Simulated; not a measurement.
The system is TiRh.

```xyz
2
Lattice="3.1152 0.0000 0.0000 0.0000 3.1152 0.0000 0.0000 0.0000 3.1152" Properties=species:S:1:pos:R:3 pbc="T T T"
Rh    0.0000    0.0000    0.0000
Ti    1.5576    1.5576    1.5576
```

The cell comes from a database or a generator and needn't be the stable form of this composition.

* Program: an electronic-structure code
* Task: relaxation of cell and atoms
* Functional: HSE03
* Potentials or basis: built-in PAW
* Cutoff: 420 eV (not typed: the program's choice for these potentials)
* k mesh: 5 × 5 × 5
* Occupations: fermi-dirac, width 0.05 eV
* Spin: no spin polarisation

At the start: volume 15.12 Å³/atom.

Where does the relaxation end?

It ends after 5 steps and the volume is 14.57 Å³/atom (-3.6 %); space group Pm-3m (No. 221, to 0.05 Å).

Step by step:
| step | energy change (eV) | largest force (eV/Å) | volume (Å³) |
| --- | --- | --- | --- |
| 1 | 0.0000 | 0.0000 | 30.23 |
| 2 | -0.0021 | 0.0000 | 28.15 |
| 3 | -0.0249 | 0.0000 | 29.21 |
| 4 | -0.0250 | 0.0000 | 29.15 |
| 5 | -0.0244 | 0.0000 | 29.15 |

Final structure:
```yaml
crystal:
  lattice:
    - [3.07751, 0.00000, 0.00000]
    - [0.00000, 3.07751, 0.00000]
    - [0.00000, 0.00000, 3.07751]
  atoms:
    - { symbol: Rh, position: [0.00000, 0.00000, 0.00000] }
    - { symbol: Ti, position: [0.50000, 0.50000, 0.50000] }
```

Caveat: the k mesh is coarse (spacing up to 0.40 Å⁻¹), so the values aren't converged, least of all with exact exchange; the plane-wave basis is chosen anew once the cell has moved, so the energies of steps on either side of that aren't comparable; the PAW data sets come from PBE, with cores solved anew for the run's functional, which leaves a small shift of forces and pressure.

Timing: the HSE03 cell relaxation behind this (2 atoms in its input) needed 40 s (wall time) on one NVIDIA H100 GPU, with 2 threads of AMD EPYC 7R13 (Zen 3). The host was shared with other jobs. The program was a development build.
